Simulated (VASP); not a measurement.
# DyS (Fm-3m) in VASP: a series of runs

One crystal, DyS, is run at these levels: RPBE, PBE; tasks: single point.

Program: VASP 6.6.1. These are calculated values, not measurements. Logs are shortened: lines on timing, memory, paths and dates and some standing lists are left out, and cuts for length are marked.

## Step 1: Starting point

Symmetry: Fm-3m, No. 225, cubic system. Conventional cell: a = 5.503 Å, b = 5.503 Å, c = 5.503 Å, α = 90.00°, β = 90.00°, γ = 90.00°. Around Dy (site symmetry m-3m) lie 6 S at 2.75 Å. Around S (site symmetry m-3m) lie 6 Dy at 2.75 Å.

The cell comes from a database or a generator and needn't be the stable form of this composition.

## Step 2: Single point, RPBE, collinear spin, ferromagnetic start

Input file INCAR:

```
  PREC = Accurate
  ENCUT = 520
  EDIFF = 1E-6
  ISMEAR = 0
  SIGMA = 0.1
  LREAL = F
  LASPH = T
  NELM = 120
  ALGO = Normal
  ISIF = 2
  LWAVE = F
  LCHARG = T
  ISPIN = 2
  MAGMOM = 5 0
  LORBIT = 11
  LMAXMIX = 6
  GGA = RP
  LELF = T
  LVHAR = T
  NBANDS = 18
```

Input file KPOINTS:

```
regular mesh
0
Gamma
  8 8 8
```

Input file POSCAR:

```
DyS
1.0
    0.0000000000      2.7516616278      2.7516616278
    2.7516616278      0.0000000000      2.7516616278
    2.7516616278      2.7516616278      0.0000000000
Dy S
1 1
Direct
    0.0000000000      0.0000000000      0.0000000000
    0.5000000000      0.5000000000      0.5000000000
```

Potentials or basis: VASP PAW PBE potentials, release 64 (Dy_3, S), 4f in core.

On the command line:

```sh
$ cat potpaw_PBE.64/Dy_3/POTCAR potpaw_PBE.64/S/POTCAR > POTCAR
$ mpirun -np 1 vasp_std > vasp.out
```

OUTCAR:

```text
PREC = Accurate
   ENCUT = 520
   EDIFF = 1E-6
   ISMEAR = 0
   LREAL = F
   LASPH = T
   NELM = 120
   ISIF = 2
   ISPIN = 2
   LORBIT = 11
   GGA = RP

 ion  position               nearest neighbor table
   1  0.000  0.000  0.000-   2 2.75   2 2.75   2 2.75   2 2.75   2 2.75   2 2.75
   2  0.500  0.500  0.500-   1 2.75   1 2.75   1 2.75   1 2.75   1 2.75   1 2.75

  LATTYP: Found a face centered cubic cell.
 ALAT       =     5.5033232556

  Lattice vectors:

 A1 = (   0.0000000000,   2.7516616278,   2.7516616278)
 A2 = (   2.7516616278,   0.0000000000,   2.7516616278)
 A3 = (   2.7516616278,   2.7516616278,   0.0000000000)

Analysis of symmetry for initial positions (statically):
=====================================================================
 Subroutine PRICEL returns:
 Original cell was already a primitive cell.

 Routine SETGRP: Setting up the symmetry group for a
 face centered cubic supercell.

 Subroutine GETGRP returns: Found 48 space group operations
 (whereof 48 operations were pure point group operations)
 out of a pool of 48 trial point group operations.

The static configuration has the point symmetry O_h .

Analysis of symmetry for dynamics (positions and initial velocities):
=====================================================================
 Subroutine PRICEL returns:
 Original cell was already a primitive cell.

 Routine SETGRP: Setting up the symmetry group for a
 face centered cubic supercell.

 Subroutine GETGRP returns: Found 48 space group operations
 (whereof 48 operations were pure point group operations)
 out of a pool of 48 trial point group operations.

The dynamic configuration has the point symmetry O_h .

Analysis of structural, dynamic, and magnetic symmetry:
=====================================================================
 Subroutine PRICEL returns:
 Original cell was already a primitive cell.

 Routine SETGRP: Setting up the symmetry group for a
 face centered cubic supercell.

 Subroutine GETGRP returns: Found 48 space group operations
 (whereof 48 operations were pure point group operations)
 out of a pool of 48 trial point group operations.

The overall configuration has the point symmetry O_h .

 Subroutine INISYM returns: Found 48 space group operations
 (whereof 48 operations are pure point group operations),
 and found     1 'primitive' translations

----------------------------------------------------------------------------------------

                                     Primitive cell

  volume of cell :      41.6692

  direct lattice vectors                    reciprocal lattice vectors
     0.000000000  2.751661628  2.751661628    -0.181708388  0.181708388  0.181708388
     2.751661628  0.000000000  2.751661628     0.181708388 -0.181708388  0.181708388
     2.751661628  2.751661628  0.000000000     0.181708388  0.181708388 -0.181708388

  length of vectors
     3.891437193  3.891437193  3.891437193     0.314728161  0.314728161  0.314728161

  position of ions in fractional coordinates (direct lattice)
     0.000000000  0.000000000  0.000000000
     0.500000000  0.500000000  0.500000000

  ion indices of the primitive-cell ions
   primitive index   ion index
                 1           1
                 2           2

----------------------------------------------------------------------------------------

 KPOINTS: regular mesh

Automatic generation of k-mesh.
 Grid dimensions read from file:
 generate k-points for:    8    8    8

 Generating k-lattice:

  Cartesian coordinates                     Fractional coordinates (reciprocal lattice)
    -0.022713549  0.022713549  0.022713549     0.125000000  0.000000000  0.000000000
     0.022713549 -0.022713549  0.022713549     0.000000000  0.125000000  0.000000000
     0.022713549  0.022713549 -0.022713549     0.000000000  0.000000000  0.125000000

  Length of vectors
     0.039341020  0.039341020  0.039341020

  Shift w.r.t. Gamma in fractional coordinates (k-lattice)
     0.000000000  0.000000000  0.000000000

 Subroutine IBZKPT returns following result:
 ===========================================

 Found     29 irreducible k-points:

 Following reciprocal coordinates:
            Coordinates               Weight
  0.000000  0.000000  0.000000      1.000000
  0.125000  0.000000  0.000000      8.000000
  0.250000  0.000000  0.000000      8.000000
  0.375000  0.000000  0.000000      8.000000
  0.500000  0.000000  0.000000      4.000000
  0.125000  0.125000  0.000000      6.000000
[... 16 lines left out ...]
  0.500000  0.250000  0.125000     48.000000
 -0.375000  0.250000  0.125000     24.000000
 [... further k-points ...]
   k-points           NKPTS =     29   k-points in BZ     NKDIM =     29   number of bands    NBANDS=     18
   number of dos      NEDOS =    301   number of ions     NIONS =      2
   total plane-waves  NPLWV =  27000
   dimension x,y,z NGX =    30 NGY =   30 NGZ =   30
   dimension x,y,z NGXF=    60 NGYF=   60 NGZF=   60
   ions per type =               1   1
   NGX,Y,Z   is equivalent  to a cutoff of  12.82, 12.82, 12.82 a.u.
   NGXF,Y,Z  is equivalent  to a cutoff of  25.63, 25.63, 25.63 a.u.
 SYSTEM =  unknown system
   PREC   = accura    normal or accurate (medium, high low for compatibility)
   ISTART =      0    job   : 0-new  1-cont  2-samecut
   ICHARG =      2    charge: 1-file 2-atom 10-const
   ISPIN  =      2    spin polarized calculation?
   LNONCOLLINEAR =      F non collinear calculations
   LSORBIT =      F    spin-orbit coupling
   LASPH  =      T    aspherical Exc in radial PAW
   ENCUT  =  520.0 eV  38.22 Ry    6.18 a.u.   7.24  7.24  7.24*2*pi/ulx,y,z
   NELM   =    120;   NELMIN=  2; NELMDL= -5     # of ELM steps
   EDIFF  = 0.1E-05   stopping-criterion for ELM
   LREAL  =      F    real-space projection
   EDIFFG = 0.1E-04   stopping-criterion for IOM
   NSW    =      0    number of steps for IOM
   IBRION =     -1    ionic relax: 0-MD 1-quasi-New 2-CG
   NFREE  =      0    steps in history (QN), initial steepest desc. (CG)
   ISIF   =      2    stress and relaxation
   ISYM   =      2    0-nonsym 1-usesym 2-fastsym
   POTIM  = 0.5000    time-step for ionic-motion
   TEBEG  =    0.0;   TEEND  =   0.0 temperature during run
   PSTRESS=    0.0 pullay stress
   NELECT =      15.0000    total number of electrons
   NUPDOWN=      -1.0000    fix difference up-down
   EMIN   =  10.00;   EMAX   =-10.00  energy-range for DOS
   EFERMI =   0.00;   METHOD = LEGACY
   ISMEAR =     0;   SIGMA  =   0.10  broadening in eV -4-tet -1-fermi 0-gaus
   EFERMI_NEDOS =   21; number of points for ismear=-14 and -15
   IALGO  =     38    algorithm
   IMIX   =      4    mixing-type and parameters
     AMIX     =   0.40;   BMIX     =  1.00
     AMIX_MAG =   1.60;   BMIX_MAG =  1.00
  volume/ion in A,a.u.               =      20.83       140.60
  Fermi-wavevector in a.u.,A,eV,Ry     =   1.164573  2.200725 18.452648  1.356231
  Thomas-Fermi vector in A             =   2.301110
   LORBIT       =     11    0 simple, 1 ext, 2 COOP (PROOUT), +10 PAW based schemes
   GGA     = RP    functional components
   LHFCALC =     F    Hartree Fock is set to
   AEXX    =    0.0000 exact exchange contribution
   IVDW    =     0    specifies the selected vdW correction
   LEPSILON=     F    determine dielectric tensor
   LRPA    =     F    only Hartree local field effects (RPA)
 spin polarized calculation
 Gauss-broadening in eV      SIGMA  =   0.10
  energy-cutoff  :      520.00
  volume of cell :       41.67
 maximum number of plane-waves:      1139
 NGX is ok and might be reduce to    30
   NGX = 15   NGY = 15   NGZ = 15

 number of electron      14.9999998 magnetization      -0.0052505

 number of electron      14.9999998 magnetization       0.0007218

 Free energy of the ion-electron system (eV)
  ---------------------------------------------------
  ext. energy  EPLUGINS =         0.00000000
  ---------------------------------------------------
  free energy    TOTEN  =       -11.84316377 eV

  energy without entropy =      -11.83831011  energy(sigma->0) =      -11.84073694

 E-fermi :   6.8289     XC(G=0): -10.5868

 val. band max:        6.8016168968   @ k =   0.1250   0.0000   0.0000
 cond. band min:       6.8328427355   @ k =   0.3750   0.1250   0.0000
 fundamental gap:      0.0312258386
 Fermi energy:         6.8289122087

 spin component 1

 k-point     1 :       0.0000    0.0000    0.0000
  band No.  band energies     occupation
      1     -17.2746      1.00000
      2     -17.2746      1.00000
      3     -17.2746      1.00000
      4      -8.4611      1.00000
      5       3.3366      1.00000
      6       3.3366      1.00000
[... 10 lines left out ...]
     17      20.0204      0.00000
     18      23.4665      0.00000
[... 463 lines left out ...]
 k-point    24 :      -0.3750    0.2500    0.1250
  band No.  band energies     occupation
      1     -17.6259      1.00000
      2     -17.4036      1.00000
      3     -17.3424      1.00000
      4      -7.2880      1.00000
      5       0.2019      1.00000
      6       1.5256      1.00000
[... 10 lines left out ...]
     17      17.8437      0.00000
     18      19.3586      0.00000

 [... further k-points ...]

 spin component 2

 k-point     1 :       0.0000    0.0000    0.0000
  band No.  band energies     occupation
      1     -17.2743      1.00000
      2     -17.2743      1.00000
      3     -17.2743      1.00000
      4      -8.4612      1.00000
      5       3.3364      1.00000
      6       3.3364      1.00000
[... 10 lines left out ...]
     17      20.0207      0.00000
     18      23.4671      0.00000
[... 463 lines left out ...]
 k-point    24 :      -0.3750    0.2500    0.1250
  band No.  band energies     occupation
      1     -17.6256      1.00000
      2     -17.4033      1.00000
      3     -17.3420      1.00000
      4      -7.2881      1.00000
      5       0.2022      1.00000
      6       1.5257      1.00000
[... 10 lines left out ...]
     17      17.8437      0.00000
     18      19.3591      0.00000

 [... further k-points ...]

------------------------ aborting loop because EDIFF is reached ----------------------------------------

  FORCE on cell =-STRESS in cart. coord.  units (eV):
  Direction    XX          YY          ZZ          XY          YZ          ZX
  --------------------------------------------------------------------------------------
  -------------------------------------------------------------------------------------
  Total        0.8672889      0.8672889      0.8672889     -0.0000000     -0.0000000     -0.0000000
  in kB       33.3471921     33.3471921     33.3471921     -0.0000000     -0.0000000     -0.0000000
  external PRESSURE =      33.3471921 kB  Pullay stress =       0.0000000 kB

 VOLUME and BASIS-vectors are now :
 -----------------------------------------------------------------------------
  energy-cutoff  :      520.00
  volume of cell :       41.67
      direct lattice vectors                 reciprocal lattice vectors
     0.000000000  2.751661628  2.751661628    -0.181708388  0.181708388  0.181708388
     2.751661628  0.000000000  2.751661628     0.181708388 -0.181708388  0.181708388
     2.751661628  2.751661628  0.000000000     0.181708388  0.181708388 -0.181708388

 POSITION                                       TOTAL-FORCE (eV/Angst)
 -----------------------------------------------------------------------------------
      0.00000      0.00000      0.00000        -0.000000     -0.000000     -0.000000
      2.75166      2.75166      2.75166         0.000000      0.000000      0.000000
 -----------------------------------------------------------------------------------
    total drift:                               -0.000000      0.000000      0.000000

  FREE ENERGIE OF THE ION-ELECTRON SYSTEM (eV)
  ---------------------------------------------------
  free  energy   TOTEN  =       -11.8431637705 eV

  energy  without entropy=      -11.8383101107  energy(sigma->0) =      -11.84073694

 total charge

# of ion       s       p       d       tot
------------------------------------------
    1        0.263   6.543   1.345   8.151
    2        1.314   2.482   0.000   3.796
--------------------------------------------------
tot          1.577   9.025   1.345  11.947

 magnetization (x)

# of ion       s       p       d       tot
------------------------------------------
    1        0.000   0.000   0.000   0.000
    2       -0.000  -0.000   0.000  -0.000
--------------------------------------------------
tot          0.000  -0.000   0.000   0.000
```

Run time: 37 s. Hardware: 1 thread of Intel Xeon Platinum 8488C (Sapphire Rapids), shared host; peak memory 0.2 GiB.

Results:

| Item | Value |
| --- | --- |
| Free energy | -11.8432 eV |
| Pressure | 3.3 GPa |
| Band gap on the k mesh | none (metal or under the smearing width) |
| Net moment | 0.00 μB per cell |
| Valence electrons inside the program's atomic spheres | Dy 8.15; S 3.80 |

Caveat: the magnetic or orbital state may not be the lowest; the PAW data sets were made with another functional, which shifts forces and pressure a little; spin-orbit coupling is left out, which moves the levels of the heavy elements; the 4f electrons are frozen in the core as for a trivalent ion, so they carry no moment and show no levels. The state reached can hang on the start; a lower one may exist.

(Part 1 of 2 ends here.)
